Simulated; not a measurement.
The cell is the one relaxed in the Materials Project (mp-1211), not relaxed further here; entries there can be hypothetical.

An input for ScCd and the output that it gave: DFT, r2SCAN, all-electron LAPW, scalar-relativistic.

```yaml
crystal:
  lattice:
    - [3.52625559, 0.0, 0.0]
    - [0.0, 3.52625559, 0.0]
    - [0.0, 0.0, 3.52625559]
  atoms:
    - { symbol: Sc, position: [0.5, 0.5, 0.5] }
    - { symbol: Cd, position: [0.0, 0.0, 0.0] }
kpoints:
  mp_grid: { grid: [9, 9, 9] }
  band_path:
    path:
      - [0.0, 0.0, 0.0]
      - [0.0, 0.5, 0.0]
      - [0.5, 0.5, 0.0]
      - [0.0, 0.0, 0.0]
      - [0.5, 0.5, 0.5]
      - [0.0, 0.5, 0.0]
      - [0.5, 0.5, 0.5]
      - [0.5, 0.5, 0.0]
    npoints: 8
scf:
  occupations: { method: fermi_dirac, width: 0.05 }
hamiltonian:
  xc: r2scan
  pseudopotentials: { kind: all_electron, lapw: { basis_error: 0.0005 } }
output:
  forces: true
  stress: true
  eigenvalues: true
  populations: true
  dos: { projected: true, de: 0.2, e_range: [-14, 8] }
```

What the program printed:

```
Sc: projections on atomic orbitals take those of the free atom 1s2 2s2 2p6 3s2 3p6 3d1 4s2, of charge +0.00 (hamiltonian.pseudopotentials.projection_atoms)
Cd: projections on atomic orbitals take those of the free atom 1s2 2s2 2p6 3s2 3p6 3d10 4s2 4p6 4d10 5s2, of charge +0.00 (hamiltonian.pseudopotentials.projection_atoms)
LAPW: plane waves up to 7.509 Å⁻¹, error target 5.0e-4 eV per atom; small_component_spin mean_spin; Sc in spheres of 1.491 Å, 11 of its electrons in bands, Dirac shells []; Cd in spheres of 1.562 Å, 20 of its electrons in bands, Dirac shells []
Engine: dft
Pseudopotentials: kind: all_electron
Pseudopotential: Sc, LAPW, valence charge 11, Koelling and Harmon's equation, gaussian nucleus
Pseudopotential: Cd, LAPW, valence charge 20, Koelling and Harmon's equation, gaussian nucleus
Functional definition: r2SCAN
  parameter k0 = 0.174
  parameter k1 = 0.065
  parameter a1 = 4.9479
  exchange = r2scan_x(k0 = k0, k1 = k1, a1 = a1)
  correlation = r2scan_c
Crystal: 2 atoms, lattice volume = 43.847 Å³
Basis set: ecut = 214.85286181240136 eV, 305 PW (Γ), exchange–correlation at level 3
Bands: 20, of which v1, the nominal top of the filled ones, is band 16 counted from 1 (15 counted from 0)
Symmetry: 48 space group operations
Space group: Pm-3m (ITA 221), of the structure as read, at distance tolerance 3.5e-5 Å
k-points: 35 of 729
Non-local potential: Sc, projectors of the file, none
Non-local potential: Cd, projectors of the file, none
Initial density: superposition of atomic densities (chi_scale 0.1, normalization cell, long waves kept (reshape's long-wave potential 0.00 eV rms))
Initial wavefunctions: plane waves of lowest kinetic energy (no species holds an atomic orbital)
Functional: x = r2scan, c = r2scan; τ floored in thin density (d = 2e-4 eV/Å³)
iter 1 solved again at ethr=2.30e-4 eV; its pass at ethr=1.00e-1 eV (dr2=7.12e-2 eV) is discarded
SCF iter   1: F=—  HF=-173058.585915 eV  |F-HF|=—  |Δ(HF+E_count)|=         —  Δρ=1.40e-2  dr2=7.18e-2  dr2_τ=2.28e-1  ethr=2.30e-4  ⟨swp⟩=2.9  Hψ=4786  notcnv=0
preconditioner: auto → Kerker (q_TF=auto, 2.575 Å⁻¹)  [metal: Δε(μ)=0.054 eV  Ē_g=8.518 eV  σ=0.050 eV  W_gap=0.26  n_scr=18 (ndim 8)  ℏωp=21.7 eV  f_vac=0.000  D(μ)=1.72/eV (n_scr^D=18)]
SCF iter   2: F=—  HF=-173058.454276 eV  |F-HF|=—  |Δ(HF+E_count)|=   1.32e-1  Δρ=7.85e-3  dr2=3.96e-2  dr2_τ=3.95e-1  ethr=2.30e-4  ⟨swp⟩=3.0  Hψ=2324  notcnv=0
SCF iter   3: F=—  HF=-173058.453753 eV  |F-HF|=—  |Δ(HF+E_count)|=   5.24e-4  Δρ=5.63e-3  dr2=1.73e-2  dr2_τ=4.46e-3  ethr=1.28e-4  ⟨swp⟩=2.0  Hψ=2102  notcnv=0
SCF iter   4: F=—  HF=-173058.468911 eV  |F-HF|=—  |Δ(HF+E_count)|=         —  Δρ=3.85e-3  dr2=1.10e-2  dr2_τ=1.29e-3  ethr=5.57e-5  ⟨swp⟩=2.0  Hψ=2089  notcnv=0
the basis was enlarged: its passes take 1.5 MiB over the memory plan, 1 of 1 planned eigensolver slots
SCF iter   5: F=—  HF=-173058.470351 eV  |F-HF|=—  |Δ(HF+E_count)|=   1.44e-3  Δρ=1.38e-3  dr2=1.54e-3  dr2_τ=6.31e-5  ethr=3.56e-5  ⟨swp⟩=2.0  Hψ=2147  notcnv=0
iter 6 solved again at ethr=2.04e-7 eV; its pass at ethr=4.96e-6 eV (dr2=6.33e-5 eV) is discarded
SCF iter   6: F=—  HF=-173058.470742 eV  |F-HF|=—  |Δ(HF+E_count)|=   3.91e-4  Δρ=3.03e-4  dr2=6.31e-5  dr2_τ=5.08e-4  ethr=2.04e-7  ⟨swp⟩=2.0  Hψ=3465  notcnv=0
SCF iter   7: F=—  HF=-173058.470751 eV  |F-HF|=—  |Δ(HF+E_count)|=   9.17e-6  Δρ=1.15e-4  dr2=1.06e-5  dr2_τ=2.90e-6  ethr=2.03e-7  ⟨swp⟩=2.0  Hψ=2065  notcnv=0
SCF iter   8: F=—  HF=-173058.470753 eV  |F-HF|=—  |Δ(HF+E_count)|=   2.17e-6  Δρ=4.42e-5  dr2=1.95e-6  dr2_τ=1.40e-7  ethr=3.42e-8  ⟨swp⟩=2.7  Hψ=2092  notcnv=0
SCF iter   9: F=—  HF=-173058.470753 eV  |F-HF|=—  |Δ(HF+E_count)|=   2.77e-7  Δρ=1.09e-5  dr2=5.77e-8  dr2_τ=9.08e-9  ethr=6.29e-9  ⟨swp⟩=3.0  Hψ=2125  notcnv=0
SCF iter  10: F=-173058.470753 eV  HF=-173058.470753 eV  |F-HF|=1.02e-9  |Δ(HF+E_count)|=   2.56e-9  Δρ=2.23e-6  dr2=2.47e-9  dr2_τ=3.23e-9  ethr=1.86e-10  ⟨swp⟩=2.8  Hψ=2107  notcnv=0
SCF 1 converged in 10 iterations: F = -173058.470753 eV  dr2 = 2.47e-9
NSCF: frozen V_eff on 57 k-points
SCF converged after 10 iterations
Free energy (F): -173058.470753 eV
Harris-Foulkes:  -173058.470753 eV  (|F-HF|=1.02e-9)
Internal energy: -173058.457142 eV  (E = F + TS)
E sigma→0 (E₀):  -173058.463947 eV
Entropy (-TS):   -0.013611 eV (-6.806 meV/atom)
Fermi energy:    13.313878 eV
--- Per-component energies (eV) ---
  E_band       = -579.607575
  E_kinetic    = 180469.890742
  E_xc         = -5301.483329
  E_electrostatic = -348226.864555  (all electrons and nuclei)
  E_smearing   = -0.013611  (= −TS)
  E_closure    = 0.000000  (closes the sum)
  Σ components = -173058.470753   (vs F -173058.470753, Δ=0.00e0)
  Basis errors (estimates in eV, not in F): energy 1.7e-4 per atom: plane waves 1.5e-4 (6.8e-5 summed), levels above the bands 2.4e-36, relativity 1.6e-7, radial functions 2.6e-5, core shells 7.7e-8; eigenvalues (radial functions only) 6.8e-7; not estimated: angular momenta, meshes, grids; target (lapw.basis_error) 5.0e-4; muffin-tin radii Sc 1.491 Å, Cd 1.562 Å
--- Forces (eV/Å), atoms counted from 1 ---
  atom   1  Sc    -0.00000000     0.00000000    -0.00000000
  atom   2  Cd    -0.00000000     0.00000000     0.00000000
  max |Σ_I F_I| component: 8.55e-30 eV/Å
--- Stress (GPa, compression-positive) ---
       -0.228551      -0.000000       0.000000
       -0.000000      -0.228551       0.000000
        0.000000       0.000000      -0.228551
  P = ⅓ Tr σ = -0.2286 GPa (-2.286 kbar)
--- Band table (eV; the first three rows and the last of 35) ---
  k-point 0: bands = ["-92.2981", "-52.4066", "-52.4066", "-52.4066", "-38.9650", "-16.5410", "-16.5410", "-16.5410", "4.0181", "4.0181", "4.4826", "4.4826", "4.4826", "5.5212", "13.5416", "13.5416", "15.8901", "15.8901", "15.8901", "18.4636"]
  k-point 1: bands = ["-92.2981", "-52.4070", "-52.4065", "-52.4065", "-38.9641", "-16.5536", "-16.5400", "-16.5400", "4.0292", "4.0636", "4.4670", "4.4670", "4.4870", "5.7018", "13.4397", "13.5456", "15.5926", "15.5926", "15.8807", "17.6962"]
  k-point 2: bands = ["-92.2980", "-52.4082", "-52.4064", "-52.4064", "-38.9617", "-16.5856", "-16.5377", "-16.5377", "4.0575", "4.1731", "4.4277", "4.4277", "4.4979", "6.2473", "12.8534", "13.5559", "15.0639", "15.0639", "15.8569", "16.7116"]
  k-point 34: bands = ["-92.2977", "-52.4099", "-52.4099", "-52.4099", "-38.9430", "-16.6201", "-16.6201", "-16.6201", "4.1264", "4.1390", "4.1390", "4.7543", "4.7543", "11.3018", "11.7899", "11.7899", "15.2451", "16.2437", "16.2437", "17.1718"]
--- Löwdin populations: 2 sites ---
  site symbol       q [e]
     0     Sc     21.0942
     1     Cd     47.1662
  spilling = 0.010718 (of n_electrons = 69.000000)
```

Spin polarisation is left out, and whether a magnetic state lies lower isn't shown here.

Time and hardware: the run behind this (2 atoms in its input) took 6 s of wall time on one thread (processor not recorded). The program was a development build.
